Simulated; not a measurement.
# KTlCl2 — quadrupolar parameters

The cell is a computed structure from the Materials Project (it need not be an observed phase), atoms as given.

Space group Fd-3m:1 (No. 227); a = 12.7357 Å.

```
site  Wyckoff  site symmetry       x       y       z
   K      16c           .-3m  0.6250  0.3750  0.8750
  Tl      16d           .-3m  0.1250  0.3750  0.8750
  Cl      32e            .3m  0.3780  0.3780  0.8780
```

One atom of each set is listed; the run and its k-mesh use a cell of 16 atoms with edges of 9.01, 9.01, 9.01 Å.

Computed with an electronic-structure code: DFT, PBE, plane waves and PAW, scalar-relativistic, 420 eV cutoff, Γ-centred 4×4×4 k-points, Fermi–Dirac smearing 0.02 eV.

Conventions: |V_zz| ≥ |V_yy| ≥ |V_xx|, η = (V_xx − V_yy)/V_zz, C_Q = eQV_zz/h. ν_Q = 3|C_Q|/[2I(2I − 1)].

⁴¹K: I = 3/2, Q = 73.40 mb; ³⁵Cl: I = 3/2, Q = -81.12 mb. Nuclear quadrupole moments: year-2017 set (Pyykkö).

```json
{"site": "K", "atoms": "4", "first shell": "6 Cl at 3.15 Å", "C_Q (MHz)": "-0.248", "η": "0.00", "ν_Q (MHz)": "0.124"}
{"site": "Cl", "atoms": "8", "first shell": "3 K at 3.15 Å, 3 Tl at 3.22 Å", "C_Q (MHz)": "-0.426", "η": "0.00", "ν_Q (MHz)": "0.213"}
```

An axis of threefold or higher order runs through K and Cl, so V_zz lies along it and η is zero.

Tl has no stable isotope with a ground-state quadrupole moment in the table, so these sites are left out.

Without spin–orbit coupling the gradients at and beside Tl can be off by some per cent, at some sites by more.

Hardware: 1 thread of Arm Neoverse N1 (aarch64; 8 cores open to the job, memory cap 2.5 GiB, no GPU), a shared host with a load of 0.2 a core. Wall time 65 s, CPU time 65 s, peak memory 0.87 GiB.
